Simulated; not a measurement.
A single-point calculation of a 3-atom cell of PtSeS (P3m1) from a materials database with a plane-wave code, at the level r2SCAN. The cell was relaxed with r2SCAN+rVV10 and then strained (isotropic +3.83 % on every length), with the atoms relaxed again with r2SCAN+rVV10; k points keep the names of the unstrained zone.

The input:
```yaml
crystal:
  lattice:
    - [3.7814038068, 0.0, 0.0]
    - [-1.8907019034, 3.2747917586, 0.0]
    - [0.0, 0.0, 5.3701918292]
  atoms:
    - { symbol: Pt, position: [0.3333333333, 0.6666666667, 0.0069508016] }
    - { symbol: Se, position: [0.0, 0.0, 0.7727960308] }
    - { symbol: S, position: [0.6666666667, 0.3333333333, 0.2202531676] }
kpoints:
  mp_grid: { grid: [12, 12, 6] }
  band_path:
    path:
      - [0.0, 0.0, 0.0]
      - [0.5, 0.0, 0.0]
      - [0.3333333333, 0.3333333333, 0.0]
      - [0.0, 0.0, 0.5]
      - [0.5, 0.0, 0.5]
      - [0.3333333333, 0.3333333333, 0.5]
      - [0.0, 0.25, 0.3333333333]
      - [0.0, 0.143229, 0.080729]
      - [0.0, 0.283854, 0.289062]
    npoints: 1
hamiltonian:
  xc: r2scan
scf:
  occupations: { method: fixed }
  n_extra_bands: 4
output:
  forces: true
  stress: true
  eigenvalues: true
  write_density: true
  write_potential: true
  elf: true
  volumetric_format: npy
```

Command: `dft run input.yaml --threads 4 --pin off --max-ram 4608MiB --backend cpu --events-out ev --progress --plain --runs-dir out`. Wall time 12 s on 4 threads of Intel(R) Xeon(R) Processor @ 2.70GHz (shared host), load about 0.9 per core; peak host memory 0.69 GiB.

Task: What will the output look like, and what does it show?

Result: Main lines of the log:
```
scf.n_extra_bands = 4 over 20 filled bands (N_el = 40.0): the run solves 24 bands
Pseudopotential: Pt, paw, valence charge 18, recommended cutoff 500 eV (meta_gga)
Pseudopotential: Se, paw, valence charge 16, recommended cutoff 500 eV (meta_gga)
Pseudopotential: S, paw, valence charge 6, recommended cutoff 500 eV (meta_gga)
Functional definition: r2SCAN
Crystal: 3 atoms, lattice volume = 66.501 Å³
Basis set: ecut = 500 eV, 1651 PW (Γ)
Symmetry: 6 space group operations
Space group: P3m1 (ITA 156)
k-points: 100 of 864 (time reversal used)
Free energy (F): -18921.937268 eV
Fermi energy:    9.421239 eV
--- Forces (eV/Å), atoms counted from 1 ---
  atom   1  Pt      0.00000      0.00000    -0.00013
  atom   2  Se      0.00000      0.00000      0.02957
  atom   3  S       0.00000      0.00000    -0.02927
--- Stress (GPa, compression-positive) ---
       -7.442950       0.000000       0.000000
        0.000000      -7.442950       0.000000
        0.000000       0.000000      -0.688229
  P = ⅓ Tr σ = -5.1914 GPa (-51.914 kbar)
```
Only the leading digits can be foreseen; the rest is this run's record.

The file bands.tsv (bands near the Fermi energy, numbered from 0, rounded):
```tsv
# k_distance	band_15	band_16	band_17	band_18	band_19	band_20	band_21	band_22	band_23
# fermi_ev = 9.421239
# [0, 0, 0] at k_distance = 0.000000
# [0.5, 0, 0] at k_distance = 0.959326
# [0.3333333333, 0.3333333333, 0] at k_distance = 1.513193
# [0, 0, 0.5] at k_distance = 2.765913
# [0.5, 0, 0.5] at k_distance = 3.725239
# [0.3333333333, 0.3333333333, 0.5] at k_distance = 4.279106
# [0, 0.25, 0.3333333333] at k_distance = 5.037308
# [0, 0.143229, 0.080729] at k_distance = 5.396913
# [0, 0.283854, 0.289062] at k_distance = 5.760524
# levels_relative_to = fermi_ev
0.000	-3.631	-1.918	-1.059	-1.059	-0.033	2.120	2.120	4.696	5.099
0.959	-3.286	-3.139	-3.089	-2.684	-2.382	1.386	2.409	5.042	6.700
1.513	-4.182	-3.443	-2.413	-1.731	-1.531	0.672	0.949	5.421	7.960
2.766	-3.645	-2.156	-1.312	-1.217	-1.217	2.464	2.464	5.643	6.391
3.725	-3.257	-3.148	-2.857	-2.706	-1.277	1.742	1.824	4.982	5.905
4.279	-4.007	-3.432	-3.053	-2.065	-1.885	1.694	2.094	6.552	8.225
5.037	-3.932	-2.921	-1.357	-1.259	-0.403	0.587	1.686	5.054	6.940
5.397	-3.787	-2.521	-1.296	-1.105	0.016	1.406	1.916	5.537	5.989
5.761	-3.924	-2.980	-1.551	-1.505	-0.307	0.458	1.722	4.937	6.871
```
In order the rows are Γ, M, K, A, L, H, (0, 1/4, 1/3), (0, 0.143, 0.081), (0, 0.284, 0.289).

Planar averages along the third cell vector, from rho_z.tsv and v_z.tsv (valence density with its augmentation; electrostatic potential energy of an electron, of which only differences have a meaning):
```
z (Å)  ρ (e/Å³)  v_es (eV)
 0.00     1.364      -3.08
 0.27     1.227      -2.38
 0.40     1.054      -1.54
 0.67     0.691       0.39
 0.94     0.461       2.78
 1.07     0.399       3.64
 1.34     0.329       5.03
 1.61     0.280       7.23
 1.88     0.192      10.77
 2.01     0.144      12.27
 2.28     0.076      13.78
 2.55     0.049      14.20
 2.69     0.047      14.15
 2.95     0.067      13.57
 3.22     0.125      11.93
 3.36     0.171      10.50
 3.62     0.377       8.08
 3.89     1.020       6.91
 4.16     1.624       6.09
 4.30     1.438       5.59
 4.56     0.782       3.63
 4.83     0.766       0.27
 4.97     0.931      -1.01
 5.24     1.280      -2.68
```

r2SCAN gives an indirect gap of 0.44 eV, from k = (0, 0.143, 0.081) to k = (0, 0.284, 0.289); the least direct gap is 0.77 eV at k = (0, 0.284, 0.289). With the atoms held, the mean pressure is -5.19 GPa (compression positive). The largest force is 0.03 eV/Å.

Calculated for a static, non-magnetic cell.

Spin-orbit coupling is left out, which matters wherever the heavy atoms make up the band edges.
